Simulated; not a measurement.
This script for an optical spectrum of InSe, space group R3m with the DFT code, driven from Python holds a mistake.

`inse.py`:
```python
# -*- coding: utf-8 -*-
'''Dielectric function of InSe against photon energy.'''

import dft
import matplotlib.pyplot as plt
import numpy as np


def main():
    lattice = dft.Lattice.of(
        [2.0, 1.15470054, 8.44],
        [-2.0, 1.15470054, 8.44],
        [0.0, -2.30940108, 8.44],
    )
    sites = [
        ('In', [0.0, 0.0, 0.0]),
        ('In', [0.1114, 0.1114, 0.1114]),
        ('Se', [0.6165, 0.6165, 0.6165]),
        ('Se', [0.15, 0.85, 0.0]),
    ]
    xtal = dft.Crystal(lattice=lattice)
    for symbol, position in sites:
        xtal = xtal.atom(symbol, position)

    setup = (
        xtal.calculation()
        .functional('r2scan')
        .basis(500)
        .kpoints(6, 6, 6)
        .occupations('fixed')
        .scf(max_iterations=70)
        .optics(energy_step=0.1, nscf_kmesh=(8, 8, 8))
    )
    outcome = setup.run(threads=1, pin='off')
    spectra = outcome.optics()
    energy, filling = np.asarray(spectra.photon_energy_ev), spectra.band_filling
    gapped = filling.kind == 'insulating'
    eps1 = np.asarray(filling.eps1 if gapped else filling.eps1_interband)[:3].mean(axis=0)
    eps2 = np.asarray(filling.eps2 if gapped else filling.eps2_interband)[:3].mean(axis=0)
    print('filling:', filling.kind, '- valid up to', round(spectra.valid_up_to_ev, 2), 'eV,', spectra.n_bands, 'bands')
    top = min(10, spectra.valid_up_to_ev)
    # mean of xx, yy and zz; between bands only where the bands are partly filled
    shown = energy <= top
    plt.figure(figsize=(4.8, 3.2))
    plt.plot(energy[shown], eps1[shown], label='eps1')
    plt.plot(energy[shown], eps2[shown], label='eps2')
    plt.xlabel('photon energy (eV)')
    plt.legend()
    plt.tight_layout()
    plt.savefig('optics.png', dpi=100)
    peak = int(np.argmax(np.where(shown & (energy > 0.3), eps2, 0)))
    print(f'strongest absorption at {energy[peak]:.2f} eV, eps2 = {eps2[peak]:.2f}')
    if gapped:
        print('eps_inf, bands beyond those summed included:', np.round(filling.eps_inf[:3], 3))
    print('f-sum electrons:', np.round(filling.get('f_sum_n_eff'), 3))


if __name__ == '__main__':
    main()
```

```console
$ python inse.py
RunWarning: iter 1: σ=0 fill of 29 bands saw a band overlap (occupied -188.6932 eV > unoccupied -193.6325 eV) — on an unconverged iterate often a transient of an unconverged empty band; one that stands at the close is told there (band_overlap_at_count); if the run fails to converge, the spectrum is likely genuinely metallic at σ=0 — use a smearing of finite width or the tetrahedron method (which not every kind of run takes: see the entry of scf.occupations.method in the input reference), with at least one empty band (raise scf.n_extra_bands, or leave it out; where the count is already the smallest k-point's plane-wave count, raise basis.ecutwfc first)
Traceback (most recent call last):
  File "inse.py", line 59, in <module>
    main()
    ~~~~^^
  File "inse.py", line 34, in main
    outcome = setup.run(threads=1, pin='off')
  ...
dft.NonConvergedError: refused after 22 iterations: one_centre_occupation = 2.06e0 (threshold 2.00e0); read on the Se atom at site 3 (counted from 0), in its partial waves of l = 0. The loop had accepted its state. The figure is how many electrons the atom's PAW partial-wave expansion lays in one spin orbital inside its sphere. Of a state that the partial waves describe, at an atom whose sphere does not reach far into another's, it is at most what a level can hold: about one, and more with the corrected tetrahedra; the threshold leaves room over one. Most likely the run has filled a ghost state, a level that the dataset's projectors bind and the atom lacks (a dataset that is sound under one functional can have one under another), or spheres, of atoms or of an atom and its images, overlap so deeply that the expansion counts electrons twice. The SCF's residuals do not see that, and the energy, the forces and the levels can be wrong by many eV: no result is given. To try: another dataset for the element (`hamiltonian.pseudopotentials`: `source: dft` if the run read another table, another `kind`, or another file under `paw`); where atoms stand so close that spheres overlap [...]
$ echo $?
1
```
(Warnings from the package without file and line, shortened, repeats left out; library frames cut from the traceback.)

What is wrong, and how is it mended?

The fault: two atoms almost overlap. The change:

```diff
--- before
+++ after
@@ -18,3 +18,3 @@
         ('Se', [0.6165, 0.6165, 0.6165]),
-        ('Se', [0.15, 0.85, 0.0]),
+        ('Se', [0.8281, 0.8281, 0.8281]),
     ]
```

The mended script runs so:

Running `python inse.py` prints:
```text
filling: insulating - valid up to 5.79 eV, 35 bands
strongest absorption at 4.30 eV, eps2 = 13.35
eps_inf, bands beyond those summed included: [7.6   7.6   8.985]
f-sum electrons: [14.765 14.765 13.052]
```

Caveats:
- Of the deposited cell: the entry's cell lengths or inner coordinates differ somewhat from later room-temperature determinations.
- Averages over directions belong to no single polarisation, least of all in layered crystals.
- The starting cell is as deposited in a crystallographic database; the results hold for this polymorph, which needn't be the stable one.
- Independent-particle spectra on Kohn-Sham bands hold no excitons, and semilocal gaps are too small.
- Timing: 10 min on 1 thread of Arm Neoverse V1, on a shared host, peak memory 1.6 GiB.
